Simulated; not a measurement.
## Energy landscape near a PtSeS structure

Method: DFT PBEsol, scalar-relativistic, plane waves, PAW.

Plane waves to 420 eV, a k mesh through Γ of 12×12×8 on the computed 3-atom cell and Gaussian smearing (0.05 eV); no spin polarisation.

Reference cell:

```
Pt Se S
1.0
     3.68248    0.00000    0.00000
    -1.84124    3.18912    0.00000
     0.00000    0.00000    5.42638
Pt Se S
1 1 1
Direct
  0.33333 0.66667 0.00807
  0.00000 0.00000 0.76167
  0.66667 0.33333 0.23026
```

Each variant moves atoms of this cell by the vectors given, if any (Å), and then applies a symmetric strain (tensor components, Cartesian axes). The reference cell isn't relaxed at this level. Energies are per atom at zero smearing, counted from the lowest variant. Pressure is positive in compression.

1. strain (xx yy zz yz xz xy, %) -0.46 -0.46 -3.46 0.00 0.00 0.00; moves: Pt1 (0.000, 0.000, 0.041); Se2 (0.000, 0.000, 0.283); S3 (0.000, 0.000, -0.325)
2. strain (xx yy zz yz xz xy, %) 5.73 4.89 3.81 0.11 0.65 -0.56; moves: Pt1 (-0.008, 0.024, 0.053); Se2 (0.030, -0.030, -0.069); S3 (-0.022, 0.007, 0.015)
3. no strain; moves: Pt1 (0.225, 0.000, 0.000)
4. strain (xx yy zz yz xz xy, %) -0.12 -0.12 5.88 0.00 0.00 0.00; moves: Pt1 (0.000, 0.000, -0.085); Se2 (0.000, 0.000, 0.039); S3 (0.000, 0.000, 0.046)
5. strain (xx yy zz yz xz xy, %) -3.58 -2.03 -3.48 -0.42 -0.23 -0.27; moves: Pt1 (-0.026, 0.087, -0.016); Se2 (-0.133, 0.028, 0.034); S3 (0.160, -0.116, -0.018)

```json
{"variant": "1", "ΔE (meV/atom)": "?", "P (GPa)": "?", "largest force (eV/Å)": "?", "gap on mesh (eV)": "?", "space group": "?"}
{"variant": "2", "ΔE (meV/atom)": "209.9", "P (GPa)": "-16.57", "largest force (eV/Å)": "2.45", "gap on mesh (eV)": "0.02", "space group": "P1"}
{"variant": "3", "ΔE (meV/atom)": "26.8", "P (GPa)": "-2.19", "largest force (eV/Å)": "3.17", "gap on mesh (eV)": "0.35", "space group": "P1"}
{"variant": "4", "ΔE (meV/atom)": "0.0", "P (GPa)": "-7.91", "largest force (eV/Å)": "2.00", "gap on mesh (eV)": "0.55", "space group": "P3m1"}
{"variant": "5", "ΔE (meV/atom)": "73.0", "P (GPa)": "12.60", "largest force (eV/Å)": "2.80", "gap on mesh (eV)": "0.13", "space group": "P1"}
```

Task: Give the withheld rows.

Result:
```
variant  ΔE (meV/atom) P (GPa) largest force (eV/Å) gap on mesh (eV) space group
      1          294.1    23.66                  4.24              0.52         P3m1
```

Spin-orbit coupling is left out, which matters for the bands of heavy elements. Each cell of PtSeS holds layers, and where no dispersion correction was added their binding is poorly described.

Cost: 5 timed runs behind this (PBEsol single point; inputs of 3 atoms) needed 9.2 to 44 s of wall time each (median 37 s), on one thread (processor not recorded). The program was a development build.
